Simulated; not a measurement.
# MnS: the effect of target pressure

Crystal: MnS.

```
Mn S
1.0
     0.00000    2.60450    2.60450
     2.60450    0.00000    2.60450
     2.60450    2.60450    0.00000
Mn S
1 1
Direct
  0.00000 0.00000 0.00000
  0.50000 0.50000 0.50000
```

Alike in all runs:

```yaml
Program: an electronic-structure code
Task: relaxation of cell and atoms
Functional: PBEsol
Potentials_or_basis: all-electron LAPW, scalar-relativistic
Basis_error_allowed: 0.001 eV/atom
k_mesh: 9 × 9 × 9
Occupations: fermi-dirac, width 0.05 eV
Spin: collinear spin, ferromagnetic start
Starting_moments: "[4.0, 0.0] μB"
```

Each run relaxes the cell or the atoms first.

| target pressure | relaxed volume (Å³/atom) | moment (μB) |
| --- | --- | --- |
| 0 GPa | 14.85 | 3.99 |
| 5 GPa | 14.18 | 3.90 |
| 10 GPa | ? | ? |
| 20 GPa | 12.07 | 2.84 |
| 30 GPa | 11.59 | 2.81 |

Q: What does the run with target pressure 10 GPa give?

A: Relaxed volume 13.35 Å³/atom; moment 3.60 μB.

Worked out: A parabola through the other rows of the relaxed volume, of slope -0.139 Å³/atom per GPa there, gives 13.28 Å³/atom, against the run's 13.35. A parabola through the other rows of the moment, of slope -0.0575 μB per GPa there, gives 3.40 μB, against the run's 3.60.

Caveats: the volume moved by over 15 %; a cell with one magnetic atom can't hold antiferromagnetic order, which such compounds often take.

Cost: 5 timed runs behind this (PBEsol cell relaxation; inputs of 2 atoms) took 34 to 56 s of wall time each (median 42 s), on 2 threads of Arm Neoverse V2. Launch command: `dft run input.yaml --threads 2 --pin off --max-ram 6144MiB --backend cpu --events-out ev --progress --plain --runs-dir out`. The hosts were shared, so the times are rough. The program was a development build.
